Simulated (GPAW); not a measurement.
Crystal: CuI (Marshite).

```
CELL_PARAMETERS angstrom
0.00000 3.03150 3.03150
3.03150 0.00000 3.03150
3.03150 3.03150 0.00000
ATOMIC_POSITIONS crystal
I 0.00000 0.00000 0.00000
Cu 0.75000 0.75000 0.75000
```

* Program: GPAW 26.7.0
* Task: relaxation of cell and atoms
* Functional: PBEsol
* Potentials or basis: PAW data sets generated in the run's folder for this functional
* Cutoff: 600 eV
* Basis: pw
* k mesh: 8 × 8 × 8
* Occupations: fermi-dirac, width 0.05 eV
* Spin: no spin polarisation

At the start: pressure -1.9 GPa; volume 27.86 Å³/atom.

Problem. How do energy, volume and symmetry change on relaxing?

Solution. Over 4 steps the energy falls by 7.2 meV/atom and the volume is 26.65 Å³/atom (-4.4 %); space group F-43m (No. 216, to 0.05 Å).

The path:
```csv
step,energy change (eV),largest force (eV/Å),pressure (GPa),volume (Å³)
1,0.0000,0.0000,-1.93,55.72
2,-0.0043,0.0000,-1.65,55.32
3,-0.0143,0.0000,0.14,53.13
4,-0.0145,0.0000,-0.01,53.29
```

Final structure:
```
I Cu
1.0
     0.00000    2.98683    2.98683
     2.98683    0.00000    2.98683
     2.98683    2.98683    0.00000
I Cu
1 1
Direct
  0.00000 0.00000 0.00000
  0.75000 0.75000 0.75000
```

Caveat: with this Cu data set, volumes or pressures lay over 1.5 % or 2 GPa off other programs in two to four cells of ten; the real-space grid changes only in steps as the cell moves.

Time and hardware: the PBEsol cell relaxation behind this (2 atoms in its input) took 74 s on one thread of Intel Xeon Platinum 8259CL (Skylake/Cascade Lake). The host was shared with other jobs.
